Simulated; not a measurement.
The system is LaP.

```xyz
2
Lattice="0.0000 3.0125 3.0125 3.0125 0.0000 3.0125 3.0125 3.0125 0.0000" Properties=species:S:1:pos:R:3 pbc="T T T"
La    0.0000    0.0000    0.0000
P     3.0125    3.0125    3.0125
```

| Quantity | Value |
| --- | --- |
| Program | unnamed code |
| Task | relaxation of cell and atoms |
| Functional | LDA |
| Potentials or basis | all-electron LAPW, scalar-relativistic |
| Basis error allowed | 0.001 eV/atom |
| k mesh | 8 × 8 × 8 |
| Occupations | gaussian, width 0.01 eV |
| Spin | no spin polarisation |
| Hubbard terms | La f U = 8 eV |

At the start: volume 27.34 Å³/atom.

**Question.** Where does the relaxation end?

**Answer.** Over 4 steps the energy falls by 5.8 meV/atom and the volume is 26.54 Å³/atom (-2.9 %); space group Fm-3m (No. 225, to 0.05 Å).

Step by step:
| step | energy change (eV) | largest force (eV/Å) | volume (Å³) |
| --- | --- | --- | --- |
| 1 | 0.0000 | 0.0000 | 54.68 |
| 2 | -0.0116 | 0.0000 | 53.13 |
| 3 | -0.0116 | 0.0000 | 53.07 |
| 4 | -0.0116 | 0.0000 | 53.07 |

Final structure:
```xyz
2
Lattice="0.0000 2.9827 2.9827 2.9827 0.0000 2.9827 2.9827 2.9827 0.0000" Properties=species:S:1:pos:R:3 pbc="T T T"
La    0.0000    0.0000    0.0000
P     2.9827    2.9827    2.9827
```

Caveat: U is the effective U less J, on atomic orbitals that reach past the spheres; U without spin polarisation on a metal has little footing; the U is typed as a test and isn't derived for this compound.

Timing: the LDA+U cell relaxation behind this (2 atoms in its input) took 14 s of wall time on 2 threads of Arm Neoverse V1, with a peak memory of 0.29 GiB. Command: `dft run input.yaml --threads 2 --pin off --max-ram 6144MiB --backend cpu --events-out ev --progress --plain --runs-dir out`. The host was shared, so the time is rough. The program was a development build.
